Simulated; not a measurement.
## What moves the field gradients of SrYSi4N7?

Cell of run 1: a COD entry.

```cif
data_SrYSi4N7
_symmetry_space_group_name_H-M 'P6_3mc'
_symmetry_Int_Tables_number 186
_cell_length_a 5.9970
_cell_length_b 5.9970
_cell_length_c 9.6590
_cell_angle_alpha 90.000
_cell_angle_beta 90.000
_cell_angle_gamma 120.000
loop_
_atom_site_label
_atom_site_type_symbol
_atom_site_symmetry_multiplicity
_atom_site_Wyckoff_symbol
_atom_site_fract_x
_atom_site_fract_y
_atom_site_fract_z
Sr Sr 2 b 0.3333 0.6667 0.3682
Y Y 2 b 0.3333 0.6667 0.7377
Si5 Si 6 c 0.1735 0.3470 0.0469
Si11 Si 2 a 0.0000 0.0000 0.3122
N13 N 6 c 0.0254 0.5127 0.0974
N19 N 2 a 0.0000 0.0000 0.1225
N21 N 6 c 0.8482 0.6964 0.3731
```

One atom of each set is listed.

Relaxed positions (PBE, cell held):

Sr (0.3333, 0.6667, 0.3650)
Y (0.3333, 0.6667, 0.7371)
Si5 (0.1735, 0.3471, 0.0469)
Si11 (0.0000, 0.0000, 0.3124)
N13 (0.0226, 0.5113, 0.0999)
N19 (0.0000, 0.0000, 0.1216)
N21 (0.8466, 0.6931, 0.3720)

All runs are DFT with the program (plane waves and PAW, scalar-relativistic unless spin–orbit coupling is named, Γ-centred meshes, Fermi–Dirac smearing where given) in this cell.

Run 1: PBE, atoms as given; 420 eV, 6×6×3 k-points, smearing 0.02 eV.
Run 2: PBE, atoms relaxed; 420 eV, 6×6×3 k-points, smearing 0.02 eV.
Run 3: r2SCAN, at the relaxed atoms; 500 eV, 6×6×3 k-points, smearing 0.02 eV.

```tsv
run	Y V_zz (η)	Si5 V_zz (η)	N13 V_zz (η)	N21 V_zz (η)
1	-0.49 (0.00)	5.63 (0.29)	3.18 (0.25)	2.39 (0.28)
2	-0.38 (0.00)	5.47 (0.30)	3.26 (0.21)	2.48 (0.20)
3	?	?	?	?
```

V_zz in 10²¹ V/m²; 4 of the 7 sets of like atoms are followed.

(1) Estimate the row of run 3.

Results:

(1) Y: -0.34 (0.00); Si5: 5.50 (0.30); N13: 3.37 (0.21); N21: 2.56 (0.22). It lies nearest to run 2, from whose tensors on these sites it differs by 0.11 at most (largest principal value of the difference, on N13). Taken one at a time, the positions of the atoms (as given or relaxed) move the tensors on these sites by up to 0.25 (largest principal value of the change, on Si5), the functional (r2SCAN with its higher cutoff) by 0.11 (N13).

Without spin–orbit coupling (the program notes it for Y) the gradients can shift by some per cent, and by up to a factor of two, as the program warns. In runs 1, 3 the atoms aren't at the calculated equilibrium (largest force 0.80, 0.35 eV/Å). The cell isn't the equilibrium one in runs 1, 2 (calculated pressure 9, 8 GPa), and the entry's cell may itself be off.

Time and hardware: 3 timed runs behind this (inputs of 26 atoms) took 35 s to 2.3 min of wall time each, on one thread of Intel Xeon 6975P-C (Granite Rapids). Launch command: `dft run input.yaml --threads 1 --pin off --max-ram 2560MiB --backend cpu --events-out ev --progress --plain --runs-dir out`. The hosts were shared, so the times are rough. The program was a development build.
